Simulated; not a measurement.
The system is TaP.

```
CELL_PARAMETERS angstrom
-1.66250 1.66250 5.70070
1.66250 -1.66250 5.70070
1.66250 1.66250 -5.70070
ATOMIC_POSITIONS crystal
Ta 0.74958 0.74958 0.00000
Ta 0.49958 0.99958 0.50000
P 0.16642 0.16642 0.00000
P 0.91642 0.41642 0.50000
```

The cell is a database's computed one.

Below is the output of the program for this cell. Logs are shortened: lines on timing, memory, paths and dates and some standing lists are left out, and cuts for length are marked.

```text
Warning: RAYON_NUM_THREADS=2 ignored (pool sized by the plan → 2); use --threads N
basis.fft_grid_basis auto: the FFT boxes are laid along the combinations [[1, 0, 1], [0, 1, 1], [0, 0, 1]] of the cell's own vectors, 3.325, 3.325 and 6.167 Å long. The dense box has 24×24×45 points. Along the cell's own vectors, as sized, it would have 45×45×45, 3.52 times as many. Of the 8 symmetry operations that the crystal satisfies within crystal.symmetry.tolerance (time reversal apart; of a slab, those that keep its plane) the dense box along the cell's own vectors carries 8, and the one as laid loses 6 of those. basis.fft_grid_basis: typed keeps the cell's own vectors: state it where this run's energies or levels are differenced outside the engine with another run's, or held beside a run that keeps those vectors.
Engine: dft, x86_64-unknown-linux-gnu
Pseudopotentials: kind: paw
Pseudopotential: Ta, paw, valence charge 13, recommended cutoff 420 eV (normal), Ta.paw
Pseudopotential: P, paw, valence charge 5, recommended cutoff 420 eV (normal), P.paw
Functional definition: PBE
  parameter kappa = 0.804
  parameter beta = 0.06672455060314922
  exchange = pbe_x(kappa = kappa, mu = beta*pi^2/3)
  correlation = pbe_c(beta = beta)
Crystal: 4 atoms, lattice volume = 63.025 Å³
Basis set: ecut = 420 eV, 1215 PW (Γ), FFT grids on a1+a3, a2+a3, a3, exchange–correlation on 48×48×90 points (8 copies of the dense FFT grid, shifted against one another)
Bands: 22, of which v1, the nominal top of the filled ones, is band 18 counted from 1 (17 counted from 0)
Symmetry: 8 space group operations
Space group: I41md (ITA 109), of the structure as read, at distance tolerance 4.0e-5 Å
k-points: 126 of 1331 (time reversal used)
Non-local potential: Ta, projectors of the file, l = 0: 3, l = 1: 2, l = 2: 2, l = 3: 1
Non-local potential: P, projectors of the file, l = 0: 2, l = 1: 2, l = 2: 2
PAW form: soft (Blöchl's): semilocal exchange-correlation on the pseudo side does not see the compensation charge
PAW one-centre angular grid: Ta, 590 points (default); XC on 64 Gauss nodes
PAW one-centre angular grid: P, 110 points (default); XC on 64 Gauss nodes
Initial density: superposition of atomic densities (neutral atoms: chi_scale 0, normalization atom), corrected by the library's trained network
Initial wavefunctions: pseudopotential atomic-orbital guess
Functional: x = pbe(κ = 0.804, μ = 0.2195149727645171), c = pbe(β = 0.06672455060314922)
SCF iter   1: F=—  HF=-21379.707698 eV  |F-HF|=—  |Δ(HF+E_count)|=         —  Δρ=8.14e-3  dr2=3.60e-2  ethr=1.77e-3  ⟨swp⟩=6.1  Hψ=14416  notcnv=0
preconditioner: auto → Kerker (q_TF=auto, 2.485 Å⁻¹)  [metal: Δε(μ)=0.025 eV  Ē_g=7.235 eV  σ=0.029 eV  W_gap=0.45  n_scr=12 (ndim 8)  ℏωp=20.9 eV  f_vac=0.000  D(μ)=0.44/eV (n_scr^D=2)]
SCF iter   2: F=—  HF=-21379.703994 eV  |F-HF|=—  |Δ(HF+E_count)|=   3.70e-3  Δρ=4.32e-3  dr2=7.93e-3  ethr=1.00e-4  ⟨swp⟩=2.0  Hψ=4280  notcnv=0
SCF iter   3: F=—  HF=-21379.703973 eV  |F-HF|=—  |Δ(HF+E_count)|=   2.09e-5  Δρ=9.14e-4  dr2=3.78e-4  ethr=2.20e-5  ⟨swp⟩=2.0  Hψ=3877  notcnv=0
SCF iter   4: F=—  HF=-21379.703981 eV  |F-HF|=—  |Δ(HF+E_count)|=   8.17e-6  Δρ=1.26e-4  dr2=1.17e-5  ethr=1.05e-6  ⟨swp⟩=2.2  Hψ=3932  notcnv=0
SCF iter   5: F=—  HF=-21379.703978 eV  |F-HF|=—  |Δ(HF+E_count)|=   2.71e-6  Δρ=2.23e-5  dr2=2.82e-7  ethr=3.24e-8  ⟨swp⟩=2.0  Hψ=3971  notcnv=0
SCF iter   6: F=-21379.703978 eV  HF=-21379.703978 eV  |F-HF|=2.26e-9  |Δ(HF+E_count)|=   5.75e-8  Δρ=3.76e-6  dr2=8.83e-9  ethr=2.78e-10  ⟨swp⟩=5.2  Hψ=12167  notcnv=0
SCF 1 converged in 6 iterations: F = -21379.703978 eV  dr2 = 8.83e-9
  greatest PAW one-centre occupation: 0.999 electrons in one spin orbital (limit 2), on the Ta atom at site 1 (counted from 0), in its partial waves of l = 0
SCF converged after 6 iterations
Free energy (F): -21379.703978 eV
Harris-Foulkes:  -21379.703978 eV  (|F-HF|=2.26e-9)
Internal energy: -21379.703723 eV  (E = F + TS)
E sigma→0 (E₀):  -21379.703851 eV
Entropy (-TS):   -0.000255 eV (-0.064 meV/atom)
Fermi energy:    16.028690 eV
--- Per-component energies (eV) ---
  E_band       = -210.171806
  E_kinetic    = 880.277927
  E_local      = -1407.390129  (includes V_loc(G=0)·N_el)
  E_nonlocal   = 96.319262
  E_hartree    = 499.252949
  E_xc         = -564.418303
  E_vxc        = -535.697780  (∫ρ·V_xc dr)
  E_paw        = -17932.573789  (= ΣΔE_a)
  E_vpaw       = -242.185511  (= ΣTr[D̂ρ^β])
  E_aug_tail   = 0.000315  (compensation charges beyond the density's cutoff)
  E_ewald      = -2951.171955
  E_smearing   = -0.000255  (= −TS)
  E_closure    = -0.000000  (closes the sum)
  Σ components = -21379.703978   (vs F -21379.703978, Δ=0.00e0)
--- Forces (eV/Å), atoms counted from 1 ---
  atom   1  Ta    -0.00000000     0.00000000    -0.01313177
  atom   2  Ta     0.00000000     0.00000000    -0.01313177
  atom   3  P     -0.00000000    -0.00000000     0.01313590
  atom   4  P      0.00000000     0.00000000     0.01313590
  max |Σ_I F_I| component: 8.27e-6 eV/Å
--- Stress (GPa, compression-positive) ---
        1.940687       0.000000      -0.000000
        0.000000       1.940687       0.000000
       -0.000000       0.000000       1.238853
  P = ⅓ Tr σ = 1.7067 GPa (17.067 kbar)
--- Band table (eV; the first three rows and the last of 126) ---
  k-point 0: bands = ["-51.9835", "-51.9679", "-18.6803", "-18.5318", "-18.5318", "-18.3906", "-18.3906", "-18.3517", "2.3249", "5.1081", "8.9818", "12.6481", "13.4939", "13.4939", "13.5377", "14.0487", "14.3972", "14.3972", "17.0877", "18.0341", "18.6118", "19.2009"]
  k-point 1: bands = ["-51.9820", "-51.9671", "-18.6715", "-18.5507", "-18.5460", "-18.4100", "-18.4050", "-18.3499", "2.5709", "5.2064", "9.1121", "12.2627", "13.1938", "13.2666", "13.2815", "13.8704", "14.5416", "14.7323", "16.6752", "17.3715", "18.7256", "18.8854"]
  k-point 2: bands = ["-51.9780", "-51.9650", "-18.6538", "-18.5993", "-18.5769", "-18.4553", "-18.4420", "-18.3527", "3.2483", "5.4082", "9.5960", "11.3314", "12.0871", "12.5702", "12.7558", "14.0900", "15.0463", "15.1935", "16.3317", "16.4625", "18.2824", "19.4822"]
  k-point 125: bands = ["-51.9753", "-51.9750", "-18.5643", "-18.5360", "-18.5182", "-18.5086", "-18.3994", "-18.3828", "3.5096", "3.5352", "11.3367", "11.4438", "12.4920", "12.8165", "13.0660", "13.5009", "14.7592", "15.3092", "17.1218", "17.9661", "18.3985", "18.8534"]
```

Problem. Write the input and the command behind it.

Solution. Single point with PBE, no spin polarisation. The files as run (others can give the same):

input.yaml
```yaml
crystal:
  lattice:
    - [-1.6624996, 1.6624996, 5.70069652]
    - [1.6624996, -1.6624996, 5.70069652]
    - [1.6624996, 1.6624996, -5.70069652]
  atoms:
    - { symbol: Ta, position: [0.74958442, 0.74958442, 0.0] }
    - { symbol: Ta, position: [0.49958442, 0.99958442, 0.5] }
    - { symbol: P, position: [0.16641757, 0.16641757, 0.0] }
    - { symbol: P, position: [0.91641757, 0.41641757, 0.5] }
hamiltonian:
  xc: pbe
  pseudopotentials: { kind: paw }
kpoints:
  mp_grid: { grid: [11, 11, 11] }
scf:
  occupations: { method: gaussian, width: 0.029 }
output:
  forces: true
  stress: true
  eigenvalues: true
```

Potentials or basis: built-in PAW.
Run with:
```console
$ dft run input.yaml --threads 2 --pin off --max-ram 5632MiB --backend cpu --events-out ev --progress --plain --runs-dir out
```

Time and hardware: a run of the PBE single point behind this (4 atoms in its input) needed 3.9 s of wall time on 2 threads of Intel Xeon 6975P-C (Granite Rapids), with a peak memory of 0.52 GiB. The host was shared, and the program was a development build.
